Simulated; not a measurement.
**Cancellation of cutoff errors in Ti₄O₅**

All numbers below come from DFT PBE, scalar-relativistic, plane waves, PAW.

```xyz
9
Lattice="-3.3062 3.3062 2.0753 3.3062 -3.3062 2.0753 3.3062 3.3062 -2.0753" Properties=species:S:1:pos:R:3 pbc="T T T"
Ti    1.4319    4.0249    0.0000
Ti    2.5874    1.4319    0.0000
Ti    0.7187    1.8743    2.0753
Ti    1.8743   -0.7187    2.0753
O    -1.2514    2.7036    2.0753
O     0.6026    2.0548    0.0000
O     2.7036    1.2514    2.0753
O     4.5576    0.6026    0.0000
O     0.0000    0.0000    2.0753
```

* Γ-centred k-mesh: 10×10×10
* occupation rule: Gaussian smearing, 0.1 eV
* spin treatment: unpolarised

A second cell has all atoms moved and the lattice slightly strained:

```yaml
crystal:
  lattice:
    - [-3.30789, 3.26469, 2.05755]
    - [3.30596, -3.26502, 2.05500]
    - [3.26358, 3.22071, -2.05807]
  atoms:
    - { symbol: Ti, position: [0.61947, 0.22136, 0.80907] }
    - { symbol: Ti, position: [0.22851, 0.37403, 0.62215] }
    - { symbol: Ti, position: [0.80423, 0.64024, 0.38652] }
    - { symbol: Ti, position: [0.44819, 0.82064, 0.17000] }
    - { symbol: O, position: [0.99839, 0.40422, 0.24297] }
    - { symbol: O, position: [0.31239, 0.05477, 0.37994] }
    - { symbol: O, position: [0.69521, 0.91028, 0.60570] }
    - { symbol: O, position: [0.08337, 0.68560, 0.76440] }
    - { symbol: O, position: [0.53222, 0.52828, 0.98934] }
```

It ran on a 8×8×6 mesh, another than the first cell's, which shifts the difference by nearly the same amount at every cutoff. Both were run at several values of the cutoff; energies per atom at zero smearing, errors against the largest value (600 eV), which isn't proved converged itself.

| cutoff | error, first cell (meV) | error, second cell (meV) |
| --- | --- | --- |
| 200 eV | 5577.77 | 5654.46 |
| 250 eV | 1488.14 | 1460.60 |
| 300 eV | 330.13 | 320.77 |
| 350 eV | 55.81 | 55.90 |
| 420 eV | 4.16 | 4.17 |

At the largest value the second cell lies 141.23 meV/atom above the first. What is the error of that difference at each value, and where does each quantity come within 1 meV/atom?

The error of the difference is the second cell's error less the first's:
```tsv
cutoff	difference (meV)	its error (meV)
200 eV	217.92	76.69
250 eV	113.69	-27.54
300 eV	131.88	-9.35
350 eV	141.32	0.09
420 eV	141.24	0.01
```

No value below the largest brings the first cell's total energy within 1 meV/atom, while the difference is there from 350 eV on. Most of the error cancels, by a factor of about 73 in the median. A missing short wave mostly misdescribes the region near each nucleus, which both cells share; what doesn't cancel comes largely from the change of volume and bonding.

6 further runs of this set aren't shown.

Cost: 12 timed runs behind this (PBE single point; inputs of 9 atoms) needed 8.3 to 75 s of wall time each (median 23 s), on 2 threads of Intel Xeon at 2.5 GHz (Skylake/Cascade Lake) or Intel Xeon at 2.7 GHz. Launch command: `dft run input.yaml --threads 2 --pin off --max-ram 5120MiB --backend cpu --events-out ev --progress --plain --runs-dir out`. The hosts were shared, and the program was a development build.
